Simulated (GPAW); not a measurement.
# ZnSe (Stilleite) (F-43m) in GPAW: notebook

The runs below take ZnSe (Stilleite) through equation of state, band structure, with rSCAN+D3(BJ), MS2, PBEsol.

Everything below comes from runs of GPAW 26.7.0. Logs are shortened: lines on timing, memory, paths and dates and some standing lists are left out, and cuts for length are marked. The log counts tension as positive stress, the text compression.

**Experimental background.**

From “Alloy Disordering Effects on the Thermal Conductivity and Energy Gap Temperature Dependence of Cd1−xZnxSe Ternary Crystals Grown by the Bridgman Method”, 2023, pmc:10253836, for a bulk crystal of ZnSe at 300 K: band gap 2.695 ± 0.003 eV (an exciton energy, a little under the gap).

How close the calculation comes is told below.

## Step 1: The crystal as given

The structure is cubic, space group F-43m (No. 216). The conventional cell has a = 5.668 Å, b = 5.668 Å, c = 5.668 Å, α = 90.00°, β = 90.00°, γ = 90.00°. Se (site symmetry -43m) is surrounded by 4 Zn at 2.45 Å. Zn (site symmetry -43m) has 4 Se at 2.45 Å as nearest neighbours.

## Step 2: Equation of state, rSCAN+D3(BJ)

Input file run.py:

```python
from ase import Atoms
from ase.calculators.mixing import SumCalculator
from ase.eos import EquationOfState
from ase.io import Trajectory
from ase.units import GPa
from dftd3.ase import DFTD3
from gpaw import GPAW, PW

atoms = Atoms(['Se', 'Zn'],
              cell=[[0.0, 2.8338, 2.8338],
                    [2.8338, 0.0, 2.8338],
                    [2.8338, 2.8338, 0.0]],
              scaled_positions=[[0.75, 0.75, 0.75],
                                [0.0, 0.0, 0.0]],
              pbc=True)

traj = Trajectory('eos.traj', 'w')
volumes, energies = [], []
for x in [0.94, 0.96, 0.98, 1.0, 1.02, 1.04, 1.06]:
    a = atoms.copy()
    a.set_cell(atoms.cell * x**(1 / 3), scale_atoms=True)
    calc = GPAW(mode=PW(600),
                xc='MGGA_X_RSCAN+MGGA_C_RSCAN',
                kpts={'size': (7, 7, 7), 'gamma': True},
                occupations={'name': 'fermi-dirac', 'width': 0.05},
                nbands=18,
                convergence={'density': 1e-05, 'energy': 1e-05},
                maxiter=150,
                txt=f'eos-{x:.2f}.txt')
    a.calc = SumCalculator([calc, DFTD3(method='rscan', damping='d3bj')])
    energies.append(a.get_potential_energy())
    volumes.append(a.get_volume())
    p = -a.get_stress()[:3].mean() / GPa
    calc.write(f'eos-{x:.2f}.gpw')
    traj.write(a)
    print(f'{x:.2f} {volumes[-1]:10.4f} A^3 {energies[-1]:14.6f} eV {p:9.3f} GPa', flush=True)

v0, e0, B = EquationOfState(volumes, energies, eos='birchmurnaghan').fit()
print(f'V0 = {v0:.4f} A^3, E0 = {e0:.6f} eV, B0 = {B / GPa:.2f} GPa')
```

Potentials or basis: GPAW PAW data sets (gpaw-data 1.2.1), pw.

Launch:

```console
$ OMP_NUM_THREADS=1 python run.py
```

The log of the run:

```text
__  _  _
 | _ |_)|_||  |
 |__||  | ||/\| - 26.7.0

Input parameters:
  mode=PW(ecut=600.0),
  convergence={'density': 1e-05, 'energy': 1e-05},
  kpts=MonkhorstPack(size=(7, 7, 7), gamma=True),
  maxiter=150,
  nbands=18,
  occupations=Occupations(name='fermi-dirac', width=0.05),
  xc=XC(name='MGGA_X_RSCAN+MGGA_C_RSCAN')

Diagonalizing LCAO Hamiltonian
Converting LCAO to pw mode

                    Se

       Zn

Atoms  # Å, Bohr magnetons
|   | symbol |        x |        y |        z |    initial magnetic moments |
|---|--------|----------|----------|----------|-----------------------------|
| 0 |     Se | 4.163927 | 4.163927 | 4.163927 | ( 0.0000,  0.0000,  0.0000) |
| 1 |     Zn | 0.000000 | 0.000000 | 0.000000 | ( 0.0000,  0.0000,  0.0000) |

Unit cell  # Å
| periodic |        x |        y |        z |  lengths |    angles |
|----------|----------|----------|----------|----------|-----------|
|      yes | 0.000000 | 2.775951 | 2.775951 | 3.925788 | 60.000000 |
|      yes | 2.775951 | 0.000000 | 2.775951 | 3.925788 | 60.000000 |
|      yes | 2.775951 | 2.775951 | 0.000000 | 3.925788 | 60.000000 |

Number of symmetries: 24
Symmetry operations  # r_c * U_cc + t_c -> r_c
|    | kind |            matrix            |
|----|------|------------------------------|
|  0 |  E   |  1, 0, 0,  0, 1, 0,  0, 0, 1 |
|  1 |  σ   |  1, 0, 0,  0, 0, 1,  0, 1, 0 |
|  2 |  σ   |  1, 0,-1,  0, 1,-1,  0, 0,-1 |
|  3 |  C3  |  1, 0,-1,  0, 0,-1,  0, 1,-1 |
|  4 |  C3  |  1,-1, 0,  0,-1, 1,  0,-1, 0 |
|  5 |  σ   |  1,-1, 0,  0,-1, 0,  0,-1, 1 |
|  6 |  σ   |  0, 1, 0,  1, 0, 0,  0, 0, 1 |
|  7 |  C3  |  0, 1, 0,  0, 0, 1,  1, 0, 0 |
|  8 |  C2  |  0, 1,-1,  1, 0,-1,  0, 0,-1 |
|  9 |  S4  |  0, 1,-1,  0, 0,-1,  1, 0,-1 |
| 10 |  C3  |  0, 0, 1,  1, 0, 0,  0, 1, 0 |
| 11 |  σ   |  0, 0, 1,  0, 1, 0,  1, 0, 0 |
| 12 |  S4  |  0, 0,-1,  1, 0,-1,  0, 1,-1 |
| 13 |  C3  |  0, 0,-1,  0, 1,-1,  1, 0,-1 |
| 14 |  S4  |  0,-1, 1,  1,-1, 0,  0,-1, 0 |
| 15 |  C2  |  0,-1, 1,  0,-1, 0,  1,-1, 0 |
| 16 |  C3  |  0,-1, 0,  1,-1, 0,  0,-1, 1 |
| 17 |  S4  |  0,-1, 0,  0,-1, 1,  1,-1, 0 |
| 18 |  S4  | -1, 1, 0, -1, 0, 1, -1, 0, 0 |
| 19 |  C3  | -1, 1, 0, -1, 0, 0, -1, 0, 1 |
| 20 |  C3  | -1, 0, 1, -1, 1, 0, -1, 0, 0 |
| 21 |  S4  | -1, 0, 1, -1, 0, 0, -1, 1, 0 |
| 22 |  σ   | -1, 0, 0, -1, 1, 0, -1, 0, 1 |
| 23 |  C2  | -1, 0, 0, -1, 0, 1, -1, 1, 0 |

BZ-sampling:
  Number of BZ points: 343
  Number of IBZ points: 20

  Monkhorst-Pack size: [7, 7, 7]
  Monkhorst-Pack shift: [0, 0, 0]

K-points  # in reciprocal-cell coordinates
|     |                                coordinates |     weight |
|-----|--------------------------------------------|------------|
|   0 | (  0.00000000,   0.00000000,   0.00000000) | 0.00291545 |
|   1 | (  0.14285714,   0.14285714,   0.00000000) | 0.01749271 |
|   2 | (  0.14285714,   0.14285714,   0.14285714) | 0.02332362 |
|   3 | (  0.28571429,   0.14285714,   0.14285714) | 0.03498542 |
|   4 | (  0.28571429,   0.28571429,   0.00000000) | 0.01749271 |
|   5 | (  0.28571429,   0.28571429,   0.14285714) | 0.06997085 |
|   6 | (  0.28571429,   0.28571429,   0.28571429) | 0.02332362 |
|   7 | (  0.42857143,  -0.28571429,  -0.28571429) | 0.03498542 |
|   8 | (  0.42857143,   0.28571429,  -0.42857143) | 0.13994169 |
|   9 | (  0.42857143,   0.28571429,  -0.28571429) | 0.06997085 |
| ... |                                            |            |
|  19 | (  0.42857143,   0.42857143,   0.42857143) | 0.02332362 |

Plane wave coefficients: 1442
Cutoff: 600.0 eV

Spin-components: 1 (collinear spins)
Bands:           18
Projectors:      11
Spin-degeneracy: 2
Datatype:        complex128

Parallelization:
  kpt:    1
  domain: 1
  band:   1

Density:
  Valence electrons: 18.0
  Components: 1
  Grid points: [24 24 24]
  Charge: 0.0  # |e|

Potential:
  Grid points: [24 24 24]

species:
  Se:
    name:    Selenium
    Z:       34.0
    valence: 6
    core:    28
    charge:  0.0  # [|e|]
    compensation charges:
      type: gauss
      rc: 0.27  # [Å]
      lmax: 2
    cutoffs:
      filter: 1.77  # [Å]
      core: 2.67  # [Å]
    projectors
    | kind |    occ | energy [eV] | rcut [Å] |
    |------|--------|-------------|----------|
    |   4s |  2.000 |     -17.277 |    0.847 |
    |   4p |  4.000 |      -6.512 |    1.005 |
    |    s |        |       9.935 |    0.847 |
    |    p |        |      20.699 |    1.005 |
    |    d |        |       0.000 |    0.847 |

    Using partial waves for Se as LCAO basis

  Zn:
    name:    Zinc
    Z:       30.0
    valence: 12
    core:    18
    charge:  0.0  # [|e|]
    compensation charges:
      type: gauss
      rc: 0.37  # [Å]
      lmax: 2
    cutoffs:
      filter: 2.14  # [Å]
      core: 2.28  # [Å]
    projectors
    | kind |    occ | energy [eV] | rcut [Å] |
    |------|--------|-------------|----------|
    |   4s |  2.000 |      -5.977 |    1.286 |
    |   4p |  0.000 |      -1.117 |    1.270 |
    |   3d | 10.000 |     -10.142 |    1.180 |
    |    s |        |      21.234 |    1.286 |
    |    p |        |      26.095 |    1.270 |
    |    d |        |      17.070 |    1.180 |

    Using partial waves for Zn as LCAO basis

Reference energy: -114964.858784  # eV

eigensolver:
  PPCG
  Converge bands: occupied
  niter=2

density mixing:
  MSR1-Mixer
  Pratt-step length: 0.05
  Maximum mixing coefficient: 0.75
  Old densities: 10
  SVD Regularization: 0.005
  Good broyden scale: 1.0
  Trust region scale: 1.0
  Backstep threshold: 4.0
  History deletion threshold: 6.0
  Fourier metric: weight=20.0, sigma=0.015

occupation numbers:
  Fermi-Dirac:
    width: 0.0500  # eV

poisson solver:
  ecut: 4800.0  # eV

xc functional:
  name: MGGA_X_RSCAN+MGGA_C_RSCAN with 2 nearest neighbor stencil

convergence criteria:
- Maximum integral of absolute [dens]ity change: 1e-05 electrons / valence electron
- Maximum [total energy] change in last 3 cyles: 1e-05 eV / valence electron
- Maximum integral of absolute [eigenst]ate change: 4e-08 eV^2 / valence electron
maximum number of iterations: 150

SCF iterations
|iter     | |      energy | eigst |  dens |
|---------|-|-------------|-------|-------|
|iter:   1| |  -42.966511 | -0.27 |       |
|iter:   2| |  -39.884364 | -0.86 | -1.29 |
|iter:   3| |  -41.275887 | -0.76 | -1.26 |
|iter:   4| |  -39.786663 | -0.73 | -1.00 |
|iter:   5| |  -39.817712 | -2.17 | -1.70 |
|iter:   6| |  -39.827340 | -2.57 | -1.90 |
|iter:   7| |  -39.818257 | -3.53 | -1.95 |
|iter:   8| |  -39.818451 | -4.96 | -3.39 |
|iter:   9| |  -39.818455 | -5.71 | -3.48 |
|iter:  10| |  -39.818449c| -6.70 | -3.60 |
|iter:  11| |  -39.818449c| -8.09c| -4.75 |
|iter:  12| |  -39.818449c| -9.01c| -5.27c|

Converged in 12 steps
Energy contributions relative to reference atoms: (reference = -114964.858784)

Energy contributions:
  Kinetic:          31.511540
  Coulomb:         -27.079290
  Zero:             -0.103442
  External:          0.000000
  Xc:              -44.147256
  Entropy:          -0.000000
  Spinorbit:         0.000000
  ----------------------------
  Free energy:     -39.818449
  Extrapolated:    -39.818449

dipole moment: (-6.717032, -6.717032, -6.717032)  # |e|*Ang

Fermi level: 5.381
Eigenvalues  # (at kpt = [0.000, 0.000, 0.000])
| band index |      eig [eV] | occ [0-2] |
|------------|---------------|-----------|
|          0 |        -9.915 |     2.000 |
|          1 |        -2.707 |     2.000 |
|          2 |        -2.707 |     2.000 |
|          3 |        -2.707 |     2.000 |
|          4 |        -2.241 |     2.000 |
|          5 |        -2.241 |     2.000 |
[... 10 lines left out ...]
|         16 |        18.179 |     0.000 |
|         17 |        18.179 |     0.000 |

Gap: 2.123 eV
Transition (v -> c):
  (s=0, k=0, n=8, [0.00, 0.00, 0.00]) -> (s=0, k=0, n=9, [0.00, 0.00, 0.00])
No difference between direct/indirect transitions

Stress tensor  # eV/Ang^3
|         x |         y |         z |
|-----------|-----------|-----------|
| -0.026140 | -0.000000 | -0.000000 |
| -0.000000 | -0.026140 | -0.000000 |
| -0.000000 | -0.000000 | -0.026140 |

# Writing to eos-0.94.gpw (mode='')
```

Run time: 5.9 min. Hardware: 1 thread of Arm Neoverse V1, shared host; peak memory 0.81 GiB.

Results:

* Equilibrium volume: 22.18 Å³/atom (rough: see the caveat)
* Bulk modulus: 70 GPa (rough)

Energy against volume, from the lowest point:
```csv
volume (Å³/atom),energy (meV/atom)
21.391,6.39
21.846,0.99
22.301,0.00
22.757,3.00
23.212,9.51
23.667,19.18
24.122,31.67
```

Caveat: the PAW data sets were made with another functional, which shifts forces and pressure a little.

(Part 1 of 2 ends here.)
